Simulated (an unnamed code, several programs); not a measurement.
An 8-atom cell of CdHg₃Te₄ (P-43m) from a materials database, relaxed with PBE in the unnamed code (plane waves, PAW): it is cubic, P-43m (No. 215); conventional cell a = 6.644 Å, 36.66 Å³ an atom. Cd is surrounded by 4 Te at 2.87 Å; Hg is surrounded by 4 Te at 2.88 Å; Te is surrounded by 1 Cd at 2.87 Å and 3 Hg at 2.88 Å. The cell was then scaled with its shape and fractional coordinates held, which makes it stiffer than a relaxed compression. No spin polarisation and no zero-point or thermal motion.

```csv
V (Å³/atom),E (meV/atom)
34.460,16.13
35.560,3.81
36.660,0.00
38.860,12.49
```

(1) Pass a cubic E = c₀ + c₁u + c₂u² + c₃u³, with u = V − 36.385 Å³, through these points.

(2) Where is the minimum, and what bulk modulus follows?

(3) Predict the energy and the pressure at the withheld volume, 37.760 Å³.

Results:

(1) c₀ = 0.23, c₁ = -1.671, c₂ = 3.097, c₃ = -0.1697 (meV and Å³).

(2) dE/du = 0 at u = +0.276, so V₀ = 36.66 Å³. B = V₀ d²E/dV² = 36.66 × (2c₂ + 6c₃u) = 36.66 × 5.912 = 217 meV/Å³, and 1 meV/Å³ is 0.16022 GPa: 35 GPa. A third-order Birch-Murnaghan fit to all five points gives 36.67 Å³ and 34 GPa.

(3) With u = +1.375: E ≈ 3.35 meV and P = −dE/dV ≈ -0.94 GPa. The run gives 3.28 meV and, from its stress, -0.94 GPa.

Cost: 5 of the runs behind this (PBE single point; inputs of 8 atoms) took 10 to 12 s of wall time each (median 11 s), on 2 threads of AMD EPYC 7R43 (Zen 3). Launch command: `dft run input.yaml --threads 2 --pin off --max-ram 3686MiB --backend cpu --events-out ev --progress --plain --runs-dir out`. The hosts were shared, so the times are rough. The unnamed code was a development build.
